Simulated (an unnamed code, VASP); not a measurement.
**FeNi: VASP beside the unnamed code**

File INCAR:

```
SYSTEM = FeNi
  PREC = Accurate
  ENCUT = 520
  EDIFF = 1E-7
  ISMEAR = 0
  SIGMA = 0.1
  LREAL = .False.
  LASPH = .True.
  NELM = 150
  ALGO = Normal
  ISIF = 2
  LWAVE = .False.
  LCHARG = .True.
  ISPIN = 2
  MAGMOM = 4 2
  LORBIT = 11
  LMAXMIX = 4
  GGA = PE
  LELF = .True.
  LVHAR = .True.
  NBANDS = 20
```

KPOINTS

```
regular mesh
0
Gamma
  6 6 6
  0 0 0
```

POSCAR

```
FeNi
1.0
    2.5121800000      0.0000000000      0.0000000000
    0.0000000000      2.5121800000      0.0000000000
    0.0000000000      0.0000000000      3.5307590000
Fe Ni
1 1
Direct
    0.0000000000      0.0000000000      0.0000000000
    0.5000000000      0.5000000000      0.5000000000
```

Input for the unnamed code:

```yaml
crystal:
  lattice:
    - [2.51217961, 0.0, 0.0]
    - [0.0, 2.51217961, 0.0]
    - [0.0, 0.0, 3.53075862]
  atoms:
    - { symbol: Fe, position: [0.0, 0.0, 0.0], spin: 4.0 }
    - { symbol: Ni, position: [0.5, 0.5, 0.5], spin: 2.0 }
basis:
  ecutwfc: 420
kpoints:
  mp_grid: { grid: [6, 6, 6] }
hamiltonian:
  xc: pbe
scf:
  occupations: { method: gaussian, width: 0.1 }
output:
  forces: true
  stress: true
  eigenvalues: true
  populations: true
magnetization:
  spin_polarized: true
```

The cell is a database's computed one.

Alike in both runs: task single point; functional PBE; k mesh 6 × 6 × 6; occupations gaussian, width 0.1 eV; collinear spin.

|  | VASP | unnamed code |
| --- | --- | --- |
| version | VASP 6.6.1 | unnamed code |
| potentials or method | VASP PAW PBE potentials, release 64 (Fe, Ni) | scalar-relativistic, plane waves, PAW |
| plane-wave cutoff (eV) | 520 | 420 |
| valence electrons in the cell | 18 | 34 |

```csv
,VASP,unnamed code,unnamed code less VASP
gap on the k mesh at the Fermi level (eV),none,none,-
pressure (GPa),3.5,3.6,+0.08
largest component of the traceless stress (GPa),1.93,1.99,+0.064
net moment per atom (μB),1.66,1.66,-0.001
size of the moment on the site where the two differ most (μB),0.66,0.73,+0.064
```

Site moments also hang on the region over which each program counts them. A gap of «none» marks a metal or a gap that the smearing closes. The functional is the same, so the differences come from potentials, cutoffs and numerics. The two sets of potentials don't hold the same shells in valence.

Caveats: the k mesh is coarse (spacing up to 0.42 Å⁻¹), so the values aren't converged.
